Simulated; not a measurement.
# AlGaN₂: Cu on a Ga site

Computed with DFT PBE, scalar-relativistic, plane waves, PAW. (420 eV cutoff, 2×2×2 k-mesh, shifted by half a step, Gaussian smearing of 0.01 eV, collinear spin)

Host crystal, relaxed:

```xyz
4
Lattice="3.1683 0.0000 0.0000 0.0000 3.1683 0.0000 0.0000 0.0000 4.4631" Properties=species:S:1:pos:R:3 pbc="T T T"
Al    1.5841    1.5841    2.2316
Ga    0.0000    0.0000    0.0000
N     1.5841    0.0000    3.2950
N     0.0000    1.5841    1.1681
```

Supercell of 32 atoms, rows in host cell vectors: 0 -2 1; 0 2 1; -2 0 -1. Atoms relax at the host's cell from a start displaced at random by 0.05 Å near the defect, so other minima may exist. The cell is small, so energies carry finite-size errors of tenths of an eV. The host's Kohn–Sham gap is 2.65 eV. Atoms are taken from and returned to the elements' standard states. Charged cells are corrected for image charges with the computed static dielectric tensor (mean 9.6) and aligned with the host's potential at far atoms (alignment terms reach 0.03 eV; the program doubts the alignment in some charges, where it is up to 0.03 eV). No band-filling term is added, and the Fermi level counts from the host's valence band top.

Defect: Cu on a Ga site at (0.000, 0.000, 0.000) of the host cell.

**Question.** What is the formation energy of the neutral defect?

**Answer.** 4.04 eV.

**Question.** Does the neutral defect carry a moment, and how do its surroundings relax?

**Answer.** It changes the cell's moment by 2.00 μB. The nearest neighbours before are 4 N at 1.97 Å; after relaxation the atoms near the site are 4 N at 2.00 Å; the largest move is 0.06 Å.

**Question.** Charges +1, 0, -1 were computed. Which is stable where in the gap?

**Answer.** Among the charges computed the stable one is +1 at the valence band top, changing to 0 at 0.04 eV, changing to -1 at 1.11 eV. In charge -1 the cell has partly filled bands: a level of the defect may be part filled, the carrier may sit in the host's bands, or levels may cross between the k points, so transitions that involve it are doubtful. Levels between neighbouring charges: (+1/0) 0.04 eV, (0/-1) 1.11 eV.

Cost: 8 of the runs behind this took 1.9 to 65 s of wall time each (median 20 s), on 1 to 4 threads of Arm Neoverse N1 or Intel Xeon 6975P-C (Granite Rapids), where recorded. Of these: PBE single point, 12 s on 4 threads; PBE relaxation (3 runs), 49 to 65 s each on 4 threads. Launch command of the longest: `dft run input.yaml --threads 4 --pin off --max-ram 10240MiB --backend cpu --events-out ev --progress --plain --runs-dir out`. The times give a sense of scale, and aren't a controlled comparison. Some machines were shared, and the program was a development build.
